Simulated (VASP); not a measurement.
# MgTe: response to an epitaxial strain

MgTe, P6_3mc (no. 186), 4 atoms in the cell. PBE, relaxations at fixed in-plane lattice; PAW potentials Te, Mg (PBE set).

## Input

INCAR.step1:
```
SYSTEM = MgTe
ALGO = Normal ; EDIFF = 1E-8
EDIFFG = -0.002 ; ENCUT = 350
IBRION = 2 ; ISIF = 3
ISMEAR = 0 ; KPAR = 4
LASPH = .TRUE. ; LCHARG = .FALSE.
LREAL = .FALSE. ; LWAVE = .FALSE.
NELM = 100 ; NSW = 60
POTIM = 0.5 ; PREC = Accurate
SIGMA = 0.05
```

INCAR.step2, as INCAR.step1 but for:
```
- EDIFFG = -0.002
+ EDIFFG = -5E-4
+ LATTICE_CONSTRAINTS = .FALSE. .FALSE. .TRUE.
```

KPOINTS:
```
Automatic mesh
0
Gamma
  8 8 4
  0 0 0
```

POSCAR.step1:
```
MgTe
1.0
    4.5200000000      0.0000000000      0.0000000000
   -2.2600000000      3.9144348300      0.0000000000
    0.0000000000      0.0000000000      7.3300000000
Te Mg
2 2
Direct
    0.6666666700      0.3333333300      0.8850000000
    0.3333333300      0.6666666700      0.3850000000
    0.6666666700      0.3333333300      0.5000000000
    0.3333333300      0.6666666700      0.0000000000
```

POSCAR.step2:
```
MgTe
1.0
    4.6072972078      0.0000000000      0.0000000000
   -2.3036486039      3.9900364299      0.0000000000
    0.0000000000      0.0000000000      7.4998652401
Te Mg
2 2
Direct
    0.6666666700      0.3333333300      0.8806535247
    0.3333333300      0.6666666700      0.3806535247
    0.6666666700      0.3333333300      0.5043464753
    0.3333333300      0.6666666700      0.0043464753
```

POSCAR.step4:
```
MgTe
1.0
    4.5612242358      0.0000000000      0.0000000000
   -2.2806121179      3.9501360656      0.0000000000
    0.0000000000      0.0000000000      7.4998652401
Te Mg
2 2
Direct
    0.6666666700      0.3333333300      0.8806535247
    0.3333333300      0.6666666700      0.3806535247
    0.6666666700      0.3333333300      0.5043464753
    0.3333333300      0.6666666700      0.0043464753
```

POSCAR.step6:
```
MgTe
1.0
    4.5842607218      0.0000000000      0.0000000000
   -2.2921303609      3.9700862478      0.0000000000
    0.0000000000      0.0000000000      7.4998652401
Te Mg
2 2
Direct
    0.6666666700      0.3333333300      0.8806535247
    0.3333333300      0.6666666700      0.3806535247
    0.6666666700      0.3333333300      0.5043464753
    0.3333333300      0.6666666700      0.0043464753
```

POSCAR.step8:
```
MgTe
1.0
    4.6303336939      0.0000000000      0.0000000000
   -2.3151668469      4.0099866121      0.0000000000
    0.0000000000      0.0000000000      7.4998652401
Te Mg
2 2
Direct
    0.6666666700      0.3333333300      0.8806535247
    0.3333333300      0.6666666700      0.3806535247
    0.6666666700      0.3333333300      0.5043464753
    0.3333333300      0.6666666700      0.0043464753
```

POSCAR.step10:
```
MgTe
1.0
    4.6533701799      0.0000000000      0.0000000000
   -2.3266850900      4.0299367942      0.0000000000
    0.0000000000      0.0000000000      7.4998652401
Te Mg
2 2
Direct
    0.6666666700      0.3333333300      0.8806535247
    0.3333333300      0.6666666700      0.3806535247
    0.6666666700      0.3333333300      0.5043464753
    0.3333333300      0.6666666700      0.0043464753
```

Commands (each step's output is kept before the next begins):
```
cat potpaw_PBE.64/Te/POTCAR potpaw_PBE.64/Mg/POTCAR > POTCAR
cp INCAR.step1 INCAR
cp POSCAR.step1 POSCAR
mpirun -np 4 vasp_std > vasp.out
# POSCAR: the relaxed cell with a and b scaled by 1
cp INCAR.step2 INCAR
cp POSCAR.step2 POSCAR
mpirun -np 4 vasp_std > vasp.out
cp CONTCAR POSCAR
mpirun -np 4 vasp_std > vasp.out
# POSCAR: the relaxed cell with a and b scaled by 0.99
cp POSCAR.step4 POSCAR
mpirun -np 4 vasp_std > vasp.out
cp CONTCAR POSCAR
mpirun -np 4 vasp_std > vasp.out
# POSCAR: the relaxed cell with a and b scaled by 0.995
cp POSCAR.step6 POSCAR
mpirun -np 4 vasp_std > vasp.out
cp CONTCAR POSCAR
mpirun -np 4 vasp_std > vasp.out
# POSCAR: the relaxed cell with a and b scaled by 1.005
cp POSCAR.step8 POSCAR
mpirun -np 4 vasp_std > vasp.out
cp CONTCAR POSCAR
mpirun -np 4 vasp_std > vasp.out
# POSCAR: the relaxed cell with a and b scaled by 1.01
cp POSCAR.step10 POSCAR
mpirun -np 4 vasp_std > vasp.out
cp CONTCAR POSCAR
mpirun -np 4 vasp_std > vasp.out
```

## Result

- d ln c / d ln a, c relaxed at each in-plane lattice: -0.83
- Biaxial modulus (GPa): 60

Cells held at set in-plane strains, c relaxed:

| In-plane strain (%) | c (Å) | In-plane stress (GPa, compression positive) | Energy (meV/atom) | Gap on the mesh (eV) |
|---|---|---|---|---|
| -1.0 | 7.5608 | 0.61 | 1.3 | 2.37 |
| -0.5 | 7.5300 | 0.30 | 0.3 | 2.37 |
| 0.0 | 7.4988 | -0.00 | 0.0 | 2.36 |
| 0.5 | 7.4678 | -0.30 | 0.3 | 2.31 |
| 1.0 | 7.4369 | -0.59 | 1.3 | 2.25 |

VASP 6.6.1 took 640 s on 4 cores (Intel Xeon Platinum 8259CL @ 2.50GHz (Skylake/Cascade Lake)), a shared host.
